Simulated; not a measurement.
**What is wrong with this input? (Hf3N2)**

Intended: Hf3N2, PBEsol, plane waves and PAW. The input:

```yaml
crystal:
  lattice:
    - [1.594030058, 0.9203136831, 7.9652816906]
    - [-1.594030058, 0.9203136831, 7.9652816906]
    - [0.0, -1.8406273662, 7.9652816906]
  atoms:
    - { symbol: Hf, position: [0.999074, 0.999074, 0.999074] }
    - { symbol: Hf, position: [0.776915, 0.776915, 0.776915] }
    - { symbol: Hf, position: [0.222894, 0.222894, 0.222894] }
    - { symbol: "N", position: [0.387516, 0.387516, 0.387516] }
    - { symbol: "N", position: [0.502501, 0.502501, 0.502501] }
basis:
  ecutwfc: 90
kpoints:
  mp_grid: { grid: [12, 12, 12] }
hamiltonian:
  xc: pbesol
scf:
  occupations: { method: gaussian, width: 0.1 }
  max_iter: 90
output:
  forces: true
  stress: true
  eigenvalues: true
```

Command:

```bash
dft run input.yaml --threads 1 --pin off --max-ram 2560MiB --backend cpu --events-out ev --progress --plain --runs-dir out
```

Output, shortened (HF is the Harris–Foulkes energy, dr2 the density residual in eV):

```text
Pseudopotential: Hf, paw, valence charge 26, recommended cutoff 420 eV (normal)
Pseudopotential: N, paw, valence charge 5, recommended cutoff 420 eV (normal)
Crystal: 5 atoms, lattice volume = 70.111 Å³
Basis set: ecut = 90 eV, 145 PW (Γ), FFT grids on a1−a3, a2−a3, a3, exchange–correlation on 30×30×54 points (8 copies of the dense FFT grid, shifted against one another)
Bands: 53, of which v1, the nominal top of the filled ones, is band 44 counted from 1 (43 counted from 0)
Symmetry: 6 space group operations
Space group: R3m (ITA 160), of the structure as read, at distance tolerance 4.1e-5 Å
k-points: 189 of 1728 (time reversal used)
PAW frozen core: Hf, regenerated for the run's functional, and the local potential with it (the file was generated under x = pbe(κ = 0.804, μ = 0.2195), c = pbe(β = 0.0667))
PAW frozen core: N, regenerated for the run's functional, and the local potential with it (the file was generated under x = pbe(κ = 0.804, μ = 0.2195), c = pbe(β = 0.0667))
Initial density: superposition of atomic densities, corrected by the library's trained network
SCF iter   1: HF=-46839.213212 eV  Δρ=1.32e0  dr2=9.24e2
SCF iter   2: HF=-46563.970511 eV  Δρ=9.41e-1  dr2=4.91e2
SCF iter   3: HF=-46165.226843 eV  Δρ=4.58e-1  dr2=1.56e2
SCF iter   4: HF=-46047.058447 eV  Δρ=2.61e-1  dr2=6.25e1
   ...
SCF iter  11: HF=-45995.232477 eV  Δρ=5.02e-5  dr2=4.54e-6
SCF iter  12: HF=-45995.232476 eV  Δρ=2.03e-5  dr2=1.06e-6
SCF iter  13: F=-45995.232476 eV  HF=-45995.232476 eV  Δρ=4.75e-6  dr2=7.16e-8
SCF 1 converged in 13 iterations: F = -45995.232476 eV  dr2 = 7.16e-8
SCF converged after 13 iterations
Free energy (F): -45995.232476 eV
E sigma→0 (E₀):  -45995.225853 eV
Entropy (-TS):   -0.013247 eV (-2.649 meV/atom)
Fermi energy:    21.045446 eV
--- Forces (eV/Å), atoms counted from 1 ---
  atom   1  Hf     0.00000000    -0.00000000    10.42134535
  atom   2  Hf     0.00000000    -0.00000000    21.15762510
  atom   3  Hf     0.00000000     0.00000000   -34.47126161
  atom   4  N      0.00000000     0.00000000    -1.47027942
  atom   5  N      0.00000000     0.00000000     4.36191714
--- Stress (GPa, compression-positive) ---
      981.532150       0.000000       0.000000
        0.000000     981.532150      -0.000000
        0.000000      -0.000000     529.761404
  P = ⅓ Tr σ = 830.9419 GPa (8309.419 kbar)
```

**Question.** Which fault does the input hold?
A. Lattice vectors converted from bohr twice
B. No spin polarisation on a magnet
C. An SCF threshold too tight for the iterations allowed
D. A cutoff far under the potentials' need
E. A functional's name that the program doesn't know

**Answer.** D. The plane waves can't represent the pseudo-wavefunctions. The cure is the recommended cutoff.

The change to the input (which also takes the iteration limit of the reference run):

```diff
 basis:
-  ecutwfc: 90
+  ecutwfc: 420
 scf:
-  max_iter: 90
```

Result of the mended run: no gap, a largest force of 0.286 eV/Å. The faulty run's energy lay 313 eV per atom higher.

The mended run took 86 s on 1 thread of Arm Neoverse V2 (shared host), peak memory 0.69 GiB.